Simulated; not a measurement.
**Settings compared: Ti**

Input:

```yaml
crystal:
  lattice:
    - [2.880506, 0.0, 0.0]
    - [-1.440253, 2.494596, 0.0]
    - [0.0, 0.0, 4.625124]
  atoms:
    - { symbol: Ti, position: [0.3333, 0.6667, 0.25] }
    - { symbol: Ti, position: [0.6666, 0.3333, 0.75] }
  symmetry: { tolerance: 0.0003 }
kpoints:
  mp_grid: { grid: [7, 7, 4], shift: [0, 0, 0] }
magnetization:
  spin_polarized: false
scf:
  occupations: { method: fermi_dirac }
hamiltonian:
  pseudopotentials: { kind: paw }
  xc: pbe
basis:
  ecutwfc: 420
output:
  forces: true
  stress: true
  eigenvalues: true
```

The command:

```bash
dft run input.yaml --threads 1 --pin off --max-ram 2560MiB --backend cpu --events-out ev --progress --plain --runs-dir out
```

Origin of the cell: a database entry, scaled a little.

The smearing width isn't typed, so it takes its default of 0.1 eV.

Output of this run (shortened):

```
Warning: the atoms were moved onto the symmetric positions of the space group found under crystal.symmetry.tolerance 3.0e-4 (fractional; no operation is sought that the atoms, as they stand i […]
Pseudopotentials: kind: paw
Pseudopotential: Ti, paw, valence charge 12, recommended cutoff 420 eV (normal), Ti.paw
Functional definition: PBE
  exchange = pbe_x(kappa = kappa, mu = beta*pi^2/3)
  correlation = pbe_c(beta = beta)
Crystal: 2 atoms, lattice volume = 33.235 Å³
Basis set: ecut = 420 eV, 639 PW (Γ), exchange–correlation on 40×40×64 points (8 copies of the dense FFT grid, shifted against one another)
Bands: 16, of which v1, the nominal top of the filled ones, is band 12 counted from 1 (11 counted from 0)
Symmetry: 24 space group operations
Space group: P63/mmc (ITA 194), of the structure as read, at distance tolerance 9.6e-4 Å
k-points: 24 of 196
[… 2 lines left out …]
Initial density: superposition of atomic densities (neutral atoms: chi_scale 0, normalization atom), corrected by the library's trained network
Functional: x = pbe(κ = 0.804, μ = 0.219515), c = pbe(β = 0.066725)
SCF iter   1: F=—  HF=-4999.344653 eV  Δρ=4.07e-3  dr2=2.14e-3
SCF iter   2: F=—  HF=-4999.344424 eV  Δρ=2.31e-3  dr2=8.08e-4
SCF iter   3: F=—  HF=-4999.344679 eV  Δρ=2.19e-4  dr2=8.50e-6
SCF iter   4: F=—  HF=-4999.344675 eV  Δρ=4.31e-5  dr2=4.30e-7
SCF iter   5: F=-4999.344675 eV  HF=-4999.344675 eV  Δρ=5.04e-6  dr2=3.52e-9
SCF iter   6: F=-4999.344675 eV  HF=-4999.344675 eV  Δρ=5.48e-7  dr2=3.99e-11
SCF 1 converged in 6 iterations: F = -4999.344675 eV  dr2 = 3.99e-11
SCF converged after 6 iterations
Free energy (F): -4999.344675 eV
Harris-Foulkes:  -4999.344675 eV  (|F-HF|=2.73e-12)
Internal energy: -4999.274909 eV  (E = F + TS)
E sigma→0 (E₀):  -4999.309792 eV
Entropy (-TS):   -0.069766 eV (-34.883 meV/atom)
Fermi energy:    14.088752 eV
--- Per-component energies (eV) ---
  E_band       = -296.683953
  E_kinetic    = 547.194168
  E_local      = -1576.696697  (includes V_loc(G=0)·N_el)
  E_nonlocal   = 16.280128
  E_hartree    = 651.893509
  E_xc         = -195.718495
  E_vxc        = -244.938386  (∫ρ·V_xc dr)
  E_paw        = -2095.502647  (= ΣΔE_a)
  E_vpaw       = -342.310550  (= ΣTr[D̂ρ^β])
  E_aug_tail   = 0.000222  (compensation charges beyond the density's cutoff)
  E_ewald      = -2346.725098
  E_smearing   = -0.069766  (= −TS)
  Σ components = -4999.344675   (vs F -4999.344675, Δ=0.00e0)
--- Forces (eV/Å), atoms counted from 1 ---
  atom   1  Ti     0.000000     0.000000     0.000000
  atom   2  Ti    -0.000000    -0.000000     0.000000
  max |Σ_I F_I| component: 3.70e-17 eV/Å
--- Stress (GPa, compression-positive) ---
        6.068135       0.000000       0.000000
       -0.000000       6.068135       0.000000
        0.000000       0.000000       4.868770
  P = ⅓ Tr σ = 5.6683 GPa (56.683 kbar)
```

The same input was run again with these changes:

1. `scf.occupations.method` fermi_dirac → methfessel_paxton; `scf.occupations.width` default → 0.3; `kpoints.mp_grid.grid` [7, 7, 4] → [10, 10, 6]
2. `scf.n_extra_bands` default → 32; `kpoints.mp_grid.grid` [7, 7, 4] → [9, 9, 5]; `scf.initial_density.chi_scale` default → 0.1
3. `kpoints.mp_grid.grid` [7, 7, 4] → [6, 6, 3]; `scf.occupations.method` fermi_dirac → tetrahedron; `scf.initial_density.chi_scale` default → 0.3
4. `crystal.atoms[0].symbol` Ti → Xx; `scf.max_iter` default → 75

```
 run            end  SCF iterations  P (GPa)  max force component (eV/Å)  moment (μB)  ΔE(σ→0) (meV/atom)
base      converged               6     5.67                       0.000            –                   0
   1      converged               5     5.43                       0.000            –                2.96
   2      converged               6     5.58                       0.000            –                1.94
   3      converged               6     5.88                       0.000            –               15.60
   4  input refused               0        –                           –            –                   –
```

Energies are compared only where functional, datasets, charge and starting cell are the same.

Not properties of the system: run 1 (too coarse or loose: `scf.occupations.width` = 0.3), run 3 (too coarse or loose: `kpoints.mp_grid.grid` = [6, 6, 3]).

Caveats of the base run: no moments, though an odd count or open d shells may carry them; the k mesh is coarse if the cell is a metal.

Run 1: wide smearing.
Run 3: forces and stress under tetrahedra may miss the slope of the energy.

The base run took 0.87 s on 1 thread of Arm Neoverse V2, with other jobs on the host, peak memory 0.27 GiB, from the program's own first density.
